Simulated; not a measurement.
**Sc: checking an input**

Sc is taken as a measured crystal structure (space group Fm-3m), 1 atom in the cell. Source: COD entry 9008483; it may be a high-temperature, high-pressure or metastable form.

The calculation used a development build ahead of 0.2.0, DFT, r2SCAN, PAW, plane waves, scalar-relativistic.

```yaml
crystal:
  lattice:
    - [0.0, 2.2705, 2.2705]
    - [2.2705, 0.0, 2.2705]
    - [2.2705, 2.2705, 0.0]
  atoms:
    - { symbol: Sc, position: [0.0, 0.0, 0.0] }
hamiltonian:
  xc: r2scan
  pseudopotentials: { kind: paw }
basis:
  ecutwfc: 500
kpoints:
  mp_grid: { grid: [10, 10, 10] }
scf:
  occupations: { method: fermi_dirac, width: 0.1 }
  lower_state_search: "off"
  maxiter: 80
output:
  forces: true
  stress: true
```

Launched as:
```sh
dft run input.yaml --threads 2 --pin off --max-ram 5120MiB --backend cpu --events-out ev --progress --plain --runs-dir out
```

Machine: 2 threads of Arm Neoverse V1, with other jobs on the host.

Q: Does the program run this input?

A: No, it refuses it: YAML parse error: error: line 18 column 3: unknown field `maxiter`, expected one of max_iter, algorithm, n_extra_bands, self_checks, convergence, lower_state_search, omitted_lower_state_checks, lower_solution_reach, mixing, occupations, eigensolver, initial_density, exx [...]

Q: What has to change?

A: The fault: misspelt key scf.maxiter. The key is scf.max_iter. Without it the same cell converges in 6 iterations, with no gap on the k-mesh.
